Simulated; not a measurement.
A run of the program is set up as follows.

Contents of input:

```
crystal:
  lattice:
    - [3.8186334614, 0.0, 0.0]
    - [-1.9093167307, 3.3070335853, 0.0]
    - [0.0, 0.0, 6.65419919]
  atoms:
    - { symbol: Ba, position: [0.6666666667, 0.3333333333, 0.75] }
    - { symbol: Ba, position: [0.3333333333, 0.6666666667, 0.25] }
    - { symbol: O, position: [0.0, 0.0, 0.0] }
    - { symbol: O, position: [0.0, 0.0, 0.5] }
hamiltonian:
  xc: pbe0
  pseudopotentials: { kind: paw }
kpoints:
  mp_grid: { grid: [6, 6, 4] }
  band_path:
    path:
      - [[0.0, 0.0, 0.0], [0.5, 0.0, 0.0], [0.3333333333, 0.3333333333, 0.0], [0.0, 0.0, 0.0], [0.0, 0.0, 0.5], [0.5, 0.0, 0.5], [0.3333333333, 0.3333333333, 0.5], [0.0, 0.0, 0.5]]
      - [[0.5, 0.0, 0.5], [0.5, 0.0, 0.0]]
      - [[0.3333333333, 0.3333333333, 0.0], [0.3333333333, 0.3333333333, 0.5]]
    npoints: 4
scf:
  occupations: { method: fermi_dirac, width: 0.05 }
  n_extra_bands: 10
output:
  forces: true
  stress: true
  eigenvalues: true
  fatbands: false
  write_density: true
  write_potential: true
  elf: true
  volumetric_format: npy
```

Estimate the pressure.

-2.0 GPa.

What does it give for the band gap along the path?

4.52 eV, indirect (least direct gap 4.58 eV).

Predict the band gap on the k mesh.

4.52 eV, indirect (least direct gap 4.58 eV).

Stress tensor (GPa, compression positive):
```
-1.93  0.00  0.00
 0.00 -1.93  0.00
 0.00  0.00 -2.05
```

Caveat: spin-orbit coupling is left out, which moves the levels of the heavy elements; the PAW data sets come from PBE, with cores solved anew for the run's functional, which leaves a small shift of forces and pressure; the thresholds are loose for stress.

Timing: the PBE0 band structure behind this (4 atoms in its input) took 85 s of wall time on one NVIDIA H100 GPU, with 2 threads of AMD EPYC 7R13 (Zen 3). The host was shared, and the program was a development build.
